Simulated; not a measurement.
**LaInPt: further runs on the relaxed cell**

The task here is to estimate one member of a computed series from the others.

Computed with an electronic-structure code (DFT PBE, scalar-relativistic, plane waves, PAW, unless a step's input says otherwise).

### The starting structure

The structure is hexagonal, space group P-62m (No. 189). The conventional cell has a = 7.743 Å, b = 7.743 Å, c = 4.221 Å, α = 90.00°, β = 90.00°, γ = 120.00°. La (site symmetry m2m) has 5 Pt at 3.15 to 3.19 Å and 6 In at 3.38 to 3.49 Å as nearest neighbours. In (site symmetry m2m) is surrounded by 4 Pt at 2.84 to 2.98 Å. Pt (site symmetry -6) has 3 In at 2.98 Å and 6 La at 3.15 Å as nearest neighbours. Pt (site symmetry -62m) has 6 In at 2.84 Å and 3 La at 3.19 Å as nearest neighbours.

Structure file:

```cif
data_structure
_symmetry_space_group_name_H-M 'P 1'
_symmetry_Int_Tables_number 1
_cell_length_a 7.7428
_cell_length_b 7.7428
_cell_length_c 4.2214
_cell_angle_alpha 90.000
_cell_angle_beta 90.000
_cell_angle_gamma 120.000
_cell_volume 219.17
loop_
_atom_site_label
_atom_site_type_symbol
_atom_site_fract_x
_atom_site_fract_y
_atom_site_fract_z
_atom_site_occupancy
La1 La 0.41260 0.41260 0.50000 1
La2 La 0.00000 0.58740 0.50000 1
La3 La 0.58740 0.00000 0.50000 1
In1 In 0.75368 0.75368 0.00000 1
In2 In 0.24632 0.00000 0.00000 1
In3 In 0.00000 0.24632 0.00000 1
Pt1 Pt 0.66667 0.33333 0.00000 1
Pt2 Pt 0.33333 0.66667 0.00000 1
Pt3 Pt 0.00000 0.00000 0.50000 1
```

It goes back to an entry of the Materials Project.

This cell was relaxed beforehand with the same method: volume 24.35 Å³/atom, gap on the mesh none (metal).

Set-up of the first run:

The input, input.yaml:

```yaml
crystal:
  lattice:
    - [7.7428127906, 0.0, 0.0]
    - [-3.8714063953, 6.7054725734, 0.0]
    - [0.0, 0.0, 4.2213738727]
  atoms:
    - { symbol: La, position: [0.4125968319, 0.4125968319, 0.5] }
    - { symbol: La, position: [0.0, 0.5874031681, 0.5] }
    - { symbol: La, position: [0.5874031681, 0.0, 0.5] }
    - { symbol: In, position: [0.7536780807, 0.7536780807, 0.0] }
    - { symbol: In, position: [0.2463219193, 0.0, 0.0] }
    - { symbol: In, position: [0.0, 0.2463219193, 0.0] }
    - { symbol: Pt, position: [0.6666666667, 0.3333333333, 0.0] }
    - { symbol: Pt, position: [0.3333333333, 0.6666666667, 0.0] }
    - { symbol: Pt, position: [0.0, 0.0, 0.5] }
basis:
  ecutwfc: 420
kpoints:
  mp_grid: { grid: [6, 6, 8] }
hamiltonian:
  xc: pbesol
scf:
  occupations: { method: gaussian, width: 0.1 }
output:
  forces: true
  stress: true
  eigenvalues: true
relax:
  adjacent_minimum: "off"
  f_tol: 0.005
  max_steps: 50
  cell: { stress_tol: 0.05 }
```

Run with:

```
dft run input.yaml --threads 4 --pin off --max-ram 10240MiB --backend cpu --events-out ev --progress --plain --runs-dir out
```

Steps of the session up to this table: Relaxing with PBEsol; Relaxing with PBE+D3(BJ); The cell under LDA; The cell under r2SCAN.

One table of the session follows, with a row left open; its other results are not shown here.

It belongs to the step «One structure, several functionals». 

```
functional  a (Å)  b (Å)  c (Å)  volume (Å³/atom)
       PBE  7.743  7.743  4.221             24.35
    PBEsol  7.599  7.599  4.174             23.19
PBE+D3(BJ)      ?      ?      ?                 ?
       LDA  7.527  7.527  4.142             22.58
    r2SCAN  7.700  7.700  4.205             23.99
```

Q: Estimate the row for PBE+D3(BJ) from the others.

**Answer.** a (Å): 7.631; b (Å): 7.631; c (Å): 4.180; volume (Å³/atom): 23.43. In the column «a (Å)» it lies between PBEsol (7.599) and r2SCAN (7.700).

Wall time of the runs with 9 atoms in the input, where recorded: PBEsol cell relaxation, 3.1 min; PBE+D3(BJ) cell relaxation, 3.1 min; PBE cell relaxation, 3.2 min; LDA cell relaxation, 3.6 min; r2SCAN cell relaxation, 5.4 min. They ran on 4 threads of Intel Xeon at 2.5 GHz (Skylake/Cascade Lake). The times give a sense of scale, and aren't a controlled comparison. The hosts were shared, so the times are rough. The program was a development build.
